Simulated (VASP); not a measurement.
GaP:

```
CELL_PARAMETERS angstrom
1.94302 1.12180 6.43081
-1.94302 1.12180 6.43081
0.00000 -2.24360 6.43081
ATOMIC_POSITIONS crystal
Ga 0.56463 0.56463 0.56463
Ga 0.43537 0.43537 0.43537
P 0.94261 0.94261 0.94261
P 0.05739 0.05739 0.05739
```

Measurements of this composition are mostly on another form, of space group No. 216.

- Program: VASP 6.6.1
- Task: single point
- Functional: PBE
- Potentials or basis: VASP PAW PBE potentials, release 64 (Ga_d, P)
- Cutoff: 520 eV
- k mesh: 8 × 8 × 8
- Occupations: fermi-dirac, width 0.05 eV
- Spin: no spin polarisation

On this cell: pressure 0.0 GPa; largest force 0.054 eV/Å; band gap on the k mesh 0.84 eV, indirect (least direct gap 1.13 eV).

The same run follows on a disturbed copy (atoms moved at random, drawn with an rms of 0.05 Å):

```
Ga P
1.0
     1.94302    1.12180    6.43081
    -1.94302    1.12180    6.43081
     0.00000   -2.24360    6.43081
Ga P
2 2
Direct
  0.55157 0.56881 0.57329
  0.42127 0.42656 0.44709
  0.93659 0.95053 0.93571
  0.05303 0.06042 0.06000
```

Question: What does the disturbed cell give?

Answer: The energy moves by +14.5 meV/atom; pressure 0.2 GPa; largest force 0.911 eV/Å; band gap on the k mesh 0.83 eV, indirect (least direct gap 0.98 eV).

Forces on the atoms (eV/Å):
```
Ga   0.068  0.357 -0.539
Ga  -0.042  0.420  0.808
P   -0.050 -0.389  0.390
P    0.024 -0.387 -0.659
```

Stress tensor (GPa, compression positive):
```
 0.88  0.09 -0.09
 0.09  0.97  0.10
-0.09  0.10 -1.38
```

A k mesh can miss the band edges.

Timing: of two timed runs behind this (PBE single point; inputs of 4 atoms), the shorter took 6.1 min of wall time and the longer 14 min, on one MPI rank of Intel Xeon 6975P-C (Granite Rapids) or Intel Xeon Platinum 8488C (Sapphire Rapids). Launch command: `mpirun -np 1 vasp_std > vasp.out`. The hosts were shared, so the times are rough.
